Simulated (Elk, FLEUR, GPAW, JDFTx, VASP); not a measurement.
**Fitting the PBEsol energy curve of BP**

```cif
data_structure
_symmetry_space_group_name_H-M 'P 1'
_symmetry_Int_Tables_number 1
_cell_length_a 3.2089
_cell_length_b 3.2089
_cell_length_c 3.2089
_cell_angle_alpha 60.000
_cell_angle_beta 60.000
_cell_angle_gamma 60.000
_cell_volume 23.36
loop_
_atom_site_label
_atom_site_type_symbol
_atom_site_fract_x
_atom_site_fract_y
_atom_site_fract_z
_atom_site_occupancy
P1 P 0.75000 0.75000 0.75000 1
B1 B 0.00000 0.00000 0.00000 1
```

The cell was scaled at fixed shape and fractions and run with VASP, PBE PAW files B, P, 520 eV; PBEsol, k mesh 10 × 10 × 10 on the cell of 2 atoms, fermi-dirac occupations of 0.05 eV, no spin polarisation, no spin-orbit coupling. The potentials were made for PBE. Energies are those that the program minimises, any entropy of the smearing included.

| V (Å³/atom) | energy over the lowest row (meV/atom) |
| --- | --- |
| 10.9807 | 15.86 |
| 11.2144 | 5.07 |
| 11.4480 | 0.00 |
| 11.6816 | ? |
| 11.9153 | 5.04 |
| 12.1489 | 14.22 |
| 12.3825 | 27.31 |

Task: Fit the third-order Birch-Murnaghan form, give V0, B0 and B′, and predict the energy left open.

Result: With y = (V0/V)^(2/3), E = E0 + (9 V0 B0/16) [(y - 1)³ B′ + (y - 1)² (6 - 4y)]. Least squares through the rows shown give V0 = 11.5569 Å³/atom, E0 = -0.54 meV, B0 = 168.8 GPa (1 eV/Å³ = 160.218 GPa) and B′ = 3.74, with a largest miss of 0.01 meV. At V = 11.6816 the form with these constants gives 0.16 meV; the run gave 0.16 meV an atom. Other set-ups at this level, from all their volumes (Å³/atom, GPa): Elk, all-electron APW+lo, large basis: V0 11.544, B0 169.4; FLEUR, all-electron, FLAPW: V0 11.541, B0 169.4; GPAW, PAW data sets generated for this functional: V0 11.570, B0 169.7; JDFTx, PseudoDojo-SR-PBEsol-0.4.1-standard: V0 11.549, B0 168.8. Measured volume: 11.7 Å³/atom at 299.8 K (arxiv:1906.04101), so the fit lies -1.2 % from it. Measured modulus: 174 GPa at 300 K (arxiv:1901.06272), so the fit lies -3.0 % from it. The runs are for a static lattice.

The fit recovers the omitted energy, but that point lies inside the sampled range, so this tests smooth interpolation rather than behaviour under strong compression. The high modulus reflects short, directional B–P bonds: boron has no p core shell, and its small electronegativity difference from phosphorus keeps the sp³ network largely covalent. The positive B′ expresses the anharmonicity of these bonds, with repulsion rising steeply on compression and the restoring force weakening on expansion.

The all-electron results lie much closer to the fit than experiment does, so the potentials are unlikely to explain most of either discrepancy. Volume and modulus both fall below measurement, whereas an overly contracted lattice would ordinarily look too stiff. Zero-point and thermal motion would normally expand the crystal and soften it, moving the volume towards experiment but the modulus further away. The volume agreement is therefore probably better than it appears, while the modulus deficit suggests a slight underestimate of bond stiffness by the functional, unless experimental uncertainty accounts for it.

Wall times with 2 atoms in the input: PBEsol equation of state in GPAW, 1.7 min on one thread of Arm Neoverse V1. The times give a sense of scale. The hosts were shared, so the times are rough.
